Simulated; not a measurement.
Input and command of a calculation (plane waves; scalar-relativistic PAW potentials unless the input names others):

```yaml
crystal:
  lattice:
    - [3.82984793, 2.21116373, 12.55784826]
    - [-3.82984793, 2.21116373, 12.55784826]
    - [0.0, -4.42232747, 12.55784826]
  atoms:
    - { symbol: In, position: [0.5005253617, 0.5005253617, 0.5005253617] }
    - { symbol: Ga, position: [0.0002193311, 0.0002193311, 0.0002193311] }
    - { symbol: P, position: [0.1194909212, 0.1194909212, 0.1194909212] }
    - { symbol: P, position: [0.629763386, 0.629763386, 0.629763386] }
basis:
  ecutwfc: 420
kpoints:
  mp_grid: { grid: [12, 12, 12] }
hamiltonian:
  xc: pbe
scf:
  occupations: { method: gaussian, width: 0.02 }
  max_iter: 75
output:
  forces: true
  eigenvalues: true
  stress: true
```

```bash
dft run input.yaml --threads 1 --pin off --max-ram 2560MiB --backend cpu --events-out ev --progress --plain --runs-dir out
```

Abridged log:
```
Pseudopotentials: kind: paw
Pseudopotential: In, paw, valence charge 13, recommended cutoff 420 eV (normal)
Pseudopotential: Ga, paw, valence charge 13, recommended cutoff 420 eV (normal)
Pseudopotential: P, paw, valence charge 5, recommended cutoff 420 eV (normal)
Functional definition: PBE
Crystal: 4 atoms, lattice volume = 638.071 Å³
Basis set: ecut = 420 eV, 12467 PW (Γ), FFT grids on a1−a3, a2−a3, a3, exchange–correlation on 108×108×180 points (8 copies of the dense FFT grid, shifted against one another)
Bands: 22, of which v1, the nominal top of the filled ones, is band 18 counted from 1 (17 counted from 0)
Symmetry: 6 space group operations
Space group: R3m (ITA 160), of the structure as read, at distance tolerance 8.6e-5 Å
k-points: 189 of 1728 (time reversal used)
Initial density: superposition of atomic densities (neutral atoms: chi_scale 0, normalization atom), corrected by the library's trained network
Initial wavefunctions: pseudopotential atomic-orbital guess
Functional: x = pbe(κ = 0.804, μ = 0.21951497), c = pbe(β = 0.06672455)
SCF iter   1: F=—  HF=-10881.797657 eV  |F-HF|=—  |Δ(HF+E_count)|=         —  Δρ=2.58e-2  dr2=3.45e1  ethr=1.77e-3  ⟨swp⟩=5.6  Hψ=16141  notcnv=0
SCF iter   2: F=—  HF=-10889.855371 eV  |F-HF|=—  |Δ(HF+E_count)|=    8.06e0  Δρ=4.04e-2  dr2=8.59e1  ethr=1.77e-3  ⟨swp⟩=4.1  Hψ=11197  notcnv=0  defer=10  recentre
SCF iter   3: F=—  HF=-10882.331318 eV  |F-HF|=—  |Δ(HF+E_count)|=    7.52e0  Δρ=2.66e-2  dr2=3.50e1  ethr=1.77e-3  ⟨swp⟩=3.2  Hψ=10656  notcnv=0  defer=2
SCF iter   4: F=—  HF=-10882.236318 eV  |F-HF|=—  |Δ(HF+E_count)|=   9.50e-2  Δρ=2.64e-2  dr2=3.45e1  ethr=1.77e-3  ⟨swp⟩=1.5  Hψ=5783  notcnv=0
SCF iter   5: F=—  HF=-10882.360564 eV  |F-HF|=—  |Δ(HF+E_count)|=   1.24e-1  Δρ=2.70e-2  dr2=3.54e1  ethr=1.77e-3  ⟨swp⟩=1.0  Hψ=4191  notcnv=0
SCF iter   6: F=—  HF=-10882.395539 eV  |F-HF|=—  |Δ(HF+E_count)|=   3.50e-2  Δρ=2.72e-2  dr2=3.56e1  ethr=1.77e-3  ⟨swp⟩=1.7  Hψ=5803  notcnv=0
SCF iter   7: F=—  HF=-10882.954095 eV  |F-HF|=—  |Δ(HF+E_count)|=   5.59e-1  Δρ=2.84e-2  dr2=3.84e1  ethr=1.77e-3  ⟨swp⟩=1.8  Hψ=4441  notcnv=0
SCF iter   8: F=—  HF=-10883.283239 eV  |F-HF|=—  |Δ(HF+E_count)|=   3.29e-1  Δρ=2.90e-2  dr2=3.96e1  ethr=1.77e-3  ⟨swp⟩=1.7  Hψ=5804  notcnv=0
   ...
SCF iter  22: F=—  HF=-10880.470046 eV  |F-HF|=—  |Δ(HF+E_count)|=   9.38e-5  Δρ=6.91e-4  dr2=2.30e-2  ethr=8.06e-6  ⟨swp⟩=3.2  Hψ=6139  notcnv=0
SCF iter  23: F=—  HF=-10880.469934 eV  |F-HF|=—  |Δ(HF+E_count)|=   1.11e-4  Δρ=2.07e-4  dr2=1.31e-3  ethr=8.06e-6  ⟨swp⟩=1.0  Hψ=4352  notcnv=0
SCF iter  24: F=—  HF=-10880.469949 eV  |F-HF|=—  |Δ(HF+E_count)|=   1.50e-5  Δρ=1.67e-4  dr2=7.37e-4  ethr=3.64e-6  ⟨swp⟩=1.2  Hψ=4282  notcnv=0
SCF iter  25: F=—  HF=-10880.469942 eV  |F-HF|=—  |Δ(HF+E_count)|=   7.11e-6  Δρ=6.89e-5  dr2=6.16e-5  ethr=2.05e-6  ⟨swp⟩=1.1  Hψ=4195  notcnv=0
SCF iter  26: F=—  HF=-10880.469920 eV  |F-HF|=—  |Δ(HF+E_count)|=   2.19e-5  Δρ=8.22e-6  dr2=1.13e-6  ethr=1.71e-7  ⟨swp⟩=1.2  Hψ=4216  notcnv=0
SCF iter  27: F=—  HF=-10880.469920 eV  |F-HF|=—  |Δ(HF+E_count)|=   2.90e-8  Δρ=3.05e-6  dr2=1.69e-7  ethr=3.13e-9  ⟨swp⟩=3.0  Hψ=7837  notcnv=0
SCF iter  28: F=—  HF=-10880.469920 eV  |F-HF|=—  |Δ(HF+E_count)|=   1.36e-8  Δρ=2.09e-6  dr2=1.01e-7  ethr=2.78e-10  ⟨swp⟩=6.3  Hψ=17320  notcnv=0
SCF iter  29: F=-10880.469920 eV  HF=-10880.469920 eV  |F-HF|=1.70e-8  |Δ(HF+E_count)|=   1.11e-8  Δρ=9.45e-7  dr2=2.39e-8  ethr=2.78e-10  ⟨swp⟩=4.0  Hψ=12588  notcnv=0
SCF 1 converged in 29 iterations: F = -10880.469920 eV  dr2 = 2.39e-8
SCF converged after 29 iterations
Free energy (F): -10880.469920 eV
Harris-Foulkes:  -10880.469920 eV  (|F-HF|=1.70e-8)
Internal energy: -10880.462215 eV  (E = F + TS)
E sigma→0 (E₀):  -10880.466067 eV
Entropy (-TS):   -0.007706 eV (-1.926 meV/atom)
Fermi energy:    -2.557096 eV
--- Forces (eV/Å), atoms counted from 1 ---
  atom   1  In     0.00000000     0.00000000    -0.08003563
  atom   2  Ga     0.00000000     0.00000000     0.11253796
  atom   3  P      0.00000000     0.00000000    -0.01693386
  atom   4  P      0.00000000     0.00000000    -0.01556876
--- Stress (GPa, compression-positive) ---
       -0.951038       0.000000       0.000000
        0.000000      -0.951038       0.000000
        0.000000       0.000000      -1.014635
  P = ⅓ Tr σ = -0.9722 GPa (-9.722 kbar)
```

Question: The run was meant for a cell not far from equilibrium. What should be changed?

Answer: The fault is a lattice typed in bohr (lattice vectors times 1.890). Setting it back cures it. The run converged all the same, with an energy at zero smearing 3.2 eV/atom above the reference's, pressure -0.97 GPa, largest force 0.113 eV/Å, no gap on the mesh, so convergence alone doesn't show that an input is right. A reference run of the cell with lattice vectors 2.0267 1.1701 6.6453; -2.0267 1.1701 6.6453; 0.0000 -2.3402 6.6453 Å and the atoms in their places converged with pressure 0.01 GPa, largest force 0.002 eV/Å, gap on the mesh 0.53 eV.

The run took 6 min on 1 thread of AMD EPYC 7R43 64-Core Processor (Zen 3), on a shared host, peak memory 2.2 GiB.